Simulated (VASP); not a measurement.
The system is CrGaO4.

```
Cr Ga O
1.0
     2.96552    0.00000    0.00000
     0.00000    3.25903    3.16176
     0.00000   -3.25903    3.16176
Cr Ga O
1 1 4
Cartesian
  0.0000 0.0000 3.1517
  1.4828 0.0000 6.3145
  0.0000 0.0000 5.0152
  1.4828 -1.2340 3.1455
  0.0000 0.0000 1.2830
  1.4828 1.2340 3.1455
```

The cell comes from a database or a generator and needn't be the stable form of this composition.

* Program: VASP 6.6.1
* Task: relaxation of cell and atoms
* Functional: PBE
* Potentials or basis: VASP PAW PBE potentials, release 64 (Cr_pv, Ga_d, O)
* Cutoff: 600 eV
* k mesh: 6 × 4 × 4
* Occupations: gaussian, width 0.1 eV
* Spin: collinear spin, typed start
* Starting moments: [1.15, 0.0, 0.0, 0.0, 0.0, 0.0] μB

At the start: pressure -5.6 GPa; volume 10.19 Å³/atom.

Task: Where does the relaxation end?

Result: Over 5 steps the energy falls by 9.7 meV/atom and the volume is 9.95 Å³/atom (-2.3 %); space group Cmmm (No. 65, to 0.05 Å); moment 1.00 μB per cell.

Step by step:
```tsv
step	energy change (eV)	largest force (eV/Å)	pressure (GPa)	volume (Å³)
1	0.0000	0.7960	-5.64	61.11
2	0.0057	0.7316	7.83	58.00
3	-0.0572	0.1419	0.45	59.54
4	-0.0572	0.1264	0.61	59.51
5	-0.0582	0.0406	-0.08	59.73
```

Final structure:
```cif
data_structure
_symmetry_space_group_name_H-M 'P 1'
_symmetry_Int_Tables_number 1
_cell_length_a 2.9373
_cell_length_b 4.5108
_cell_length_c 4.5108
_cell_angle_alpha 92.004
_cell_angle_beta 90.000
_cell_angle_gamma 90.000
_cell_volume 59.73
loop_
_atom_site_label
_atom_site_type_symbol
_atom_site_fract_x
_atom_site_fract_y
_atom_site_fract_z
_atom_site_occupancy
Cr1 Cr 0.00000 0.49857 0.49857 1
Ga1 Ga 0.50000 0.99864 0.99864 1
O1 O 0.00000 0.78904 0.78904 1
O2 O 0.50000 0.31090 0.68410 1
O3 O 0.00000 0.20662 0.20662 1
O4 O 0.50000 0.68410 0.31090 1
```

Caveat: a cell with one magnetic atom can't hold antiferromagnetic order, which such compounds often take.

The PBE cell relaxation behind this (6 atoms in its input) needed 2.9 min of wall time on one MPI rank of Intel Xeon Platinum 8559C (Emerald Rapids). The command was `mpirun -np 1 vasp_std > vasp.out`. The host was shared with other jobs, which can slow a run.
